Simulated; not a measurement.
The system is Na3Cl.

```xyz
4
Lattice="3.4864 0.0000 0.0000 0.0000 3.4864 0.0000 0.0000 0.0000 9.4870" Properties=species:S:1:pos:R:3 pbc="T T T"
Cl    0.0000    0.0000    0.0000
Na    1.7432    1.7432    1.6539
Na    1.7432    1.7432    7.8331
Na    0.0000    0.0000    4.7435
```

The cell comes from a database or a generator and needn't be the stable form of this composition.

- Program: an electronic-structure code
- Task: single point
- Functional: PBE
- Potentials or basis: built-in PAW
- Cutoff: 420 eV (not typed: the program's choice for these potentials)
- k mesh: 8 × 8 × 3
- Occupations: fermi-dirac, width 0.05 eV
- Spin: no spin polarisation

On this cell: pressure 0.7 GPa; largest force 0.127 eV/Å; band gap on the k mesh none (metal or under the smearing width).

The same run follows on a disturbed copy (atoms moved at random, drawn with an rms of 0.05 Å):

```xyz
4
Lattice="3.4864 0.0000 0.0000 0.0000 3.4864 0.0000 0.0000 0.0000 9.4870" Properties=species:S:1:pos:R:3 pbc="T T T"
Cl   -0.0174    0.0285    0.0144
Na    1.7298    1.7463    1.6592
Na    1.7535    1.7221    7.7707
Na   -0.0080   -0.0144    4.7840
```

What changes?

The energy (extrapolated to zero smearing) moves by -0.8 meV/atom; pressure 0.6 GPa; largest force 0.056 eV/Å; band gap on the k mesh none (metal or under the smearing width).

Forces in eV/Å, atoms in the order of the input:
```
Cl   0.008 -0.020 -0.009
Na  -0.002  0.008  0.056
Na  -0.007  0.011 -0.007
Na   0.001  0.001 -0.040
```

Stress tensor (GPa, compression positive):
```
0.71 0.00 0.00
0.00 0.71 0.01
0.00 0.01 0.30
```

Timing: of two timed runs behind this (PBE single point; inputs of 4 atoms), the shorter needed 1.6 s of wall time and the longer 6.9 s, on 2 threads of Arm Neoverse V2. Launch command: `dft run input.yaml --threads 2 --pin off --max-ram 5120MiB --backend cpu --events-out ev --progress --plain --runs-dir out`. The hosts were shared, and the program was a development build.
